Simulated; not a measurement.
Input of a run:

The input input.yaml:

```yaml
crystal:
  lattice:
    - [3.627, 0.0, 0.0]
    - [0.0, 3.627, 0.0]
    - [0.0, 0.0, 5.973]
  atoms:
    - { symbol: As, position: [0.5, 0.0, 0.265] }
    - { symbol: As, position: [0.0, 0.5, 0.735] }
    - { symbol: Fe, position: [0.5, 0.0, 0.67], spin: 3.0 }
    - { symbol: Fe, position: [0.0, 0.5, 0.33], spin: 3.0 }
    - { symbol: Fe, position: [0.5, 0.5, 0.0], spin: 3.0 }
    - { symbol: Fe, position: [0.0, 0.0, 0.0], spin: 3.0 }
hamiltonian:
  xc: pbesol
  pseudopotentials: { kind: paw }
magnetization:
  spin_polarized: true
kpoints:
  mp_grid: { grid: [7, 7, 5] }
scf:
  occupations: { method: fermi_dirac, width: 0.05 }
output:
  forces: true
  stress: true
  eigenvalues: true
  write_density: true
  write_potential: true
  elf: true
  volumetric_format: npy
relax:
  f_tol: 0.01
  max_steps: 40
  cell: { stress_tol: 0.05 }
```

Potentials or basis: built-in PAW.

Command:

```sh
$ dft run input.yaml --threads 2 --pin off --max-ram 5632MiB --backend cpu --events-out ev --progress --plain --runs-dir out
```

Predict the relaxed volume.

12.23 Å³/atom.

What does it give for the band gap on the k mesh?

None (metal or under the smearing width).

Final structure:
```cif
data_structure
_symmetry_space_group_name_H-M 'P 1'
_symmetry_Int_Tables_number 1
_cell_length_a 3.5683
_cell_length_b 3.5683
_cell_length_c 5.7647
_cell_angle_alpha 90.000
_cell_angle_beta 90.000
_cell_angle_gamma 90.000
_cell_volume 73.40
loop_
_atom_site_label
_atom_site_type_symbol
_atom_site_fract_x
_atom_site_fract_y
_atom_site_fract_z
_atom_site_occupancy
As1 As 0.50000 0.00000 0.26875 1
As2 As 0.00000 0.50000 0.73125 1
Fe1 Fe 0.50000 0.00000 0.67672 1
Fe2 Fe 0.00000 0.50000 0.32328 1
Fe3 Fe 0.50000 0.50000 0.00000 1
Fe4 Fe 0.00000 0.00000 0.00000 1
```

Caveat: the PAW data sets come from PBE, with cores solved anew for the run's functional, which leaves a small shift of forces and pressure.

Timing: the PBEsol cell relaxation behind this (6 atoms in its input) needed 53 s (wall time) on 2 threads of Intel Xeon 6975P-C (Granite Rapids), with a peak memory of 0.63 GiB. The host was shared with other jobs. The program was a development build.
